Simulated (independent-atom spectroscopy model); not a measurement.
**Microprobe k-ratios of Al₂ZnO₄**

Material: Al₂ZnO₄, density 4.604 g/cm³ (from a cell in the Crystallography Open Database). k-ratios are calculated against notional pure-element standards by Monte Carlo with 8000 tracks; absorption is included, secondary fluorescence is not, and H to Be give no line. Absorption of lines under 1 keV comes from tables that are poor there, so their k-ratios are uncertain by tens of per cent; lines near an edge of the matrix are ill-defined too.

Beam 20 keV at normal incidence, take-off angle 40°.

```
 line  mass share (%)  k-ratio  k / mass fraction  escaping fraction  mean depth (nm)
Al Kα            29.4    0.138               0.47               0.39              670
Zn Kα            35.7    0.311               0.87               0.99              460
 O Kα            34.9    0.157               0.45               0.21              710
```

Run: 0.58 s of CPU time on 1 thread of Intel(R) Xeon(R) Processor @ 2.60GHz (shared host), peak memory 0.87 GiB. The time includes the standards where they had not yet been cached.
